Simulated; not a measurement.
# BiRh: computed properties

All numbers below come from DFT PBE, scalar-relativistic, plane waves, PAW.

Settings: cutoff 420 eV, Γ-centred mesh 12×12×8 on the computed 4-atom cell, Gaussian smearing of 0.10 eV; no spin polarisation.

The structure is relaxed at this level of theory with its symmetry kept. Whether it is the stable form of this composition wasn't checked.

```xyz
4
Lattice="4.1748 0.0000 0.0000 -2.0874 3.6155 0.0000 0.0000 0.0000 5.7233" Properties=species:S:1:pos:R:3 pbc="T T T"
Bi    0.0000    2.4103    1.4308
Bi    2.0874    1.2052    4.2925
Rh    0.0000    0.0000    0.0000
Rh    0.0000    0.0000    2.8617
```

```
Space group                                                       : P6_3/mmc (No. 194)
Volume per atom                                                   : 21.60 Å³
Formation energy from the elements' standard states (uncorrected) : -0.152 eV/atom
Kohn–Sham band gap                                                : none (metal)
Density of states at the Fermi level                              : 2.98 states/eV per cell
Löwdin character within 0.5 eV of the Fermi level                 : Rh 4d 55 %, Bi 6p 33 %
Bader charges (e)                                                 : Bi (2 in the cell) 0.48, Rh (2 in the cell) -0.48
```

Spin-orbit coupling is left out, which matters for the bands of heavy elements.

Run times: 3 timed runs behind this needed 2.7 to 92 s of wall time each, on 1 to 4 threads (processor not recorded). For example: PBE single point, 92 s on one thread. The program was a development build.
